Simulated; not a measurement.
## Where the states of RbScS₂ lie

```cif
data_structure
_symmetry_space_group_name_H-M 'R-3m:H'
_symmetry_Int_Tables_number 166
_cell_length_a 3.8299
_cell_length_b 3.8299
_cell_length_c 22.6560
_cell_angle_alpha 90.000
_cell_angle_beta 90.000
_cell_angle_gamma 120.000
_cell_volume 287.80
loop_
_atom_site_label
_atom_site_type_symbol
_atom_site_symmetry_multiplicity
_atom_site_Wyckoff_symbol
_atom_site_fract_x
_atom_site_fract_y
_atom_site_fract_z
_atom_site_occupancy
Rb1 Rb 3 a 0.00000 0.00000 0.00000 1
Sc1 Sc 3 b 0.33333 0.66667 0.16667 1
S1 S 6 c 0.00000 0.00000 0.22811 1
```

The runs use the primitive cell with vectors (1.915, 1.106, 7.552), (-1.915, 1.106, 7.552), (0.000, -2.211, 7.552) Å, to which the k mesh refers.

The cell is a measured one (Crystallography Open Database entry 2020008); the temperature and pressure of the measurement aren't taken into account, and nothing was relaxed.

Theory: DFT, PBEsol, all-electron LAPW, scalar-relativistic.

The runs use a Γ-centred 9×9×9 k mesh, Fermi–Dirac smearing of 0.01 eV, basis error target 0.5 meV/atom, no spin polarisation.

States per eV and cell, averaged over 0.4 eV, from -9.8 to 4.0 eV, with energies (bin centres) from the valence-band top; empty bins are left out. The partial columns, the largest 4 alone, are projections on Löwdin-orthogonalised atomic shells (those that the program's projection atoms carry: the occupied ones and, for some elements, an empty d or f shell; other empty shells have no column), summed over atoms of an element. Weights on diffuse s and p shells depend on that basis and aren't pure angular character.

| E (eV) | total | S 3p | Sc 3d | Rb 4p | S 3s |
| --- | --- | --- | --- | --- | --- |
| -9.7 | 0.74 | 0.01 | 0.01 | 0.52 | 0.20 |
| -3.7 | 0.30 | 0.21 | 0.04 | 0.00 | 0.00 |
| -3.3 | 2.43 | 1.76 | 0.27 | 0.02 | 0.04 |
| -2.9 | 4.92 | 3.93 | 0.45 | 0.05 | 0.10 |
| -2.5 | 2.18 | 1.74 | 0.29 | 0.03 | 0.01 |
| -2.1 | 2.72 | 2.14 | 0.41 | 0.02 | 0.01 |
| -1.7 | 7.19 | 5.51 | 1.43 | 0.04 | 0.03 |
| -1.3 | 4.48 | 3.86 | 0.41 | 0.03 | 0.03 |
| -0.9 | 3.33 | 2.97 | 0.21 | 0.02 | 0.02 |
| -0.5 | 2.16 | 1.98 | 0.09 | 0.02 | 0.01 |
| -0.1 | 0.30 | 0.29 | 0.01 | 0.00 | 0.00 |
| 1.5 | 0.02 | 0.00 | 0.01 | 0.00 | 0.00 |
| 1.9 | 1.12 | 0.09 | 0.87 | 0.00 | 0.00 |
| 2.3 | 3.30 | 0.24 | 2.72 | 0.00 | 0.01 |
| 2.7 | 2.04 | 0.14 | 1.72 | 0.00 | 0.01 |
| 3.1 | 4.47 | 0.40 | 3.77 | 0.00 | 0.02 |
| 3.5 | 4.24 | 0.22 | 3.74 | 0.00 | 0.03 |
| 3.9 | 2.09 | 0.24 | 0.95 | 0.01 | 0.16 |

Question: Which of the resolved shells contributes most in the top eV of the valence band?

Answer: S 3p, with 90 % of all states there; Sc 3d follows with 5 %.

Question: Where is the centre of the filled Sc 3d states between -13 eV and the top of the filled states?

Answer: -3.02 eV from the valence-band top.

The run behind this (4 atoms in its input) needed 1.7 min (wall time) on one thread of Arm Neoverse V2, with a peak memory of 0.77 GiB. Command: `dft run input.yaml --threads 1 --pin off --max-ram 4096MiB --backend cpu --events-out ev --progress --plain --runs-dir out`. The host was shared, so the time is rough. The program was a development build.
